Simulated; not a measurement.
Input and command of a plane-wave DFT calculation:

```yaml
crystal:
  lattice:
    - [3.96297, 0.0, 0.0]
    - [0.0, 3.96297, 0.0]
    - [0.0, 0.0, 4.003]
  atoms:
    - { symbol: Sr, position: [0.5, 0.5, 0.5] }
    - { symbol: Cd, position: [0.0, 0.0, 0.0] }
basis:
  ecutwfc: 420
kpoints:
  mp_grid: { grid: [12, 12, 12] }
hamiltonian:
  xc: pbesol
scf:
  occupations: { method: gaussian, width: 0.15 }
output:
  forces: true
  stress: true
  eigenvalues: true
```

```bash
dft run input.yaml --threads 1 --pin off --max-ram 2560MiB --backend cpu --events-out ev --progress --plain --runs-dir out
```

Processor: Arm Neoverse V1, 1 thread, on a host shared with other jobs.

Task: How long does it run, and how much memory does it take?

Result: About 13 s on 1 thread of Arm Neoverse V1, on a shared host, peak memory 0.44 GiB. It solves 19 bands at 196 k points (the mesh reduced by symmetry) with about 1221 plane waves, in 6 SCF iterations.
